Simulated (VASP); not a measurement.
Input of a VASP 6.6.1 run:

The input INCAR:

```
SYSTEM = PRu
ALGO = Normal ; EDIFF = 1E-6
ENCUT = 520 ; GGA = PS
ICORELEVEL = 1 ; ISIF = 2
ISMEAR = 1 ; KPAR = 4
LASPH = .True. ; LCHARG = .False.
LREAL = .False. ; LWAVE = .False.
NELM = 100 ; PREC = Accurate
SIGMA = 0.1
```

Contents of KPOINTS:

```
k-points
0
Gamma
  9 9 9
  0 0 0
```

The input POSCAR:

```
PRu
1.0
    0.0000000000      3.1849343500      6.1312627880
    5.5333869870      0.0000000000      6.1312627880
    5.5333869870      3.1849343500      0.0000000000
P Ru
8 8
Direct
    0.8130718550      0.2527834250      0.4369281450
    0.3130718550      0.7527834250      0.9369281450
    0.6869281450      0.2472165750      0.0630718550
    0.1869281450      0.7472165750      0.5630718550
    0.2472165750      0.1869281450      0.0027834250
    0.7472165750      0.6869281450      0.5027834250
    0.2527834250      0.3130718550      0.4972165750
    0.7527834250      0.8130718550      0.9972165750
    0.2355323450      0.4715915350      0.0144676550
    0.7355323450      0.9715915350      0.5144676550
    0.2644676550      0.0284084650      0.4855323450
    0.7644676550      0.5284084650      0.9855323450
    0.0284084650      0.7644676550      0.2215915350
    0.5284084650      0.2644676550      0.7215915350
    0.4715915350      0.7355323450      0.2784084650
    0.9715915350      0.2355323450      0.7784084650
```

Potentials or basis: VASP PAW PBE potentials, release 64 (P, Ru_pv).

The run is started by

```console
$ cat potpaw_PBE.64/P/POTCAR potpaw_PBE.64/Ru_pv/POTCAR > POTCAR
$ mpirun -np 4 vasp_std > vasp.out
```

(1) Predict the band gap on the k mesh.

(2) Estimate the pressure.

(3) Estimate the largest force.

Results:

(1) none (metal or under the smearing width).

(2) -4.3 GPa.

(3) 0.163 eV/Å.

Caveat: the PAW data sets were made with another functional, which shifts forces and pressure a little.

Run time: the VASP run behind this (16 atoms in its input) took 11 min of wall time on 4 MPI ranks of Intel Xeon Platinum 8488C (Sapphire Rapids). The host was shared, so the time is rough.
